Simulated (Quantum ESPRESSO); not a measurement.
**YTe: single point with PBE**

Crystal: YTe.

```xyz
2
Lattice="-0.0029 3.0165 3.0412 3.0401 0.0023 3.0360 3.0639 3.0351 -0.0215" Properties=species:S:1:pos:R:3 pbc="T T T"
Y     5.4650    2.8578    3.1744
Te    3.6895    3.2065    2.8680
```

* Program: Quantum ESPRESSO 7.5
* Task: single point
* Functional: PBE
* Potentials or basis: SSSP 1.3 efficiency PBE
* Cutoff: 748 eV
* Density cutoff: 5987 eV
* k mesh: 8 × 8 × 8
* Occupations: fermi-dirac, width 0.05 eV
* Spin: no spin polarisation

- Pressure: 96.6 GPa
- Largest force: 55.635 eV/Å
- Band gap on the k mesh: none (metal or under the smearing width)

Forces on the atoms (eV/Å):
```
Y    54.017  -9.924   8.887
Te  -54.017   9.924  -8.887
```

Stress tensor (GPa, compression positive):
```
271.75 -55.70  48.52
-55.70  10.99  -8.35
 48.52  -8.35   7.08
```

Levels at points of the mesh, in eV from the Fermi level:
```
              k point  band 5  band 6  band 7  band 8  band 9  band 10  band 11  band 12
   (0.00, 0.00, 0.00)  -12.19   -4.67   -3.98   -1.87    0.27     1.09     1.33     3.03
  (0.00, 0.00, -0.50)  -11.45   -5.57   -4.79   -2.38    0.72     1.62     2.09     3.17
  (0.00, -0.50, 0.00)  -10.70   -5.61   -3.17   -1.69   -0.89     0.99     1.72     1.98
 (0.00, -0.50, -0.50)  -10.67   -4.37   -3.12   -2.74   -0.72     0.14     1.35     2.46
  (-0.50, 0.00, 0.00)  -11.05   -5.81   -3.62   -1.79   -0.74     1.20     1.97     2.65
 (-0.50, 0.00, -0.50)  -10.99   -5.43   -4.79   -1.68    0.78     1.54     2.29     2.46
 (-0.50, -0.50, 0.00)  -11.08   -5.39   -4.81   -1.62    0.78     1.47     2.37     2.47
(-0.50, -0.50, -0.50)  -11.12   -5.81   -3.66   -1.82   -0.72     1.21     2.05     2.71
```

Wall time 2.2 min on 1 thread of Intel(R) Xeon(R) Platinum 8375C CPU @ 2.90GHz (Ice Lake) (shared host), peak memory 0.4 GiB.

Caveat: the cell as given lies far from equilibrium; so large a pressure means that the cell lies far from this level's equilibrium, or that cutoff or potentials fall short; forces of over 1 eV/Å show positions far from the minimum, so gaps and moduli don't describe the material at rest. The run has no spin-orbit coupling, so splittings on Te are missing.
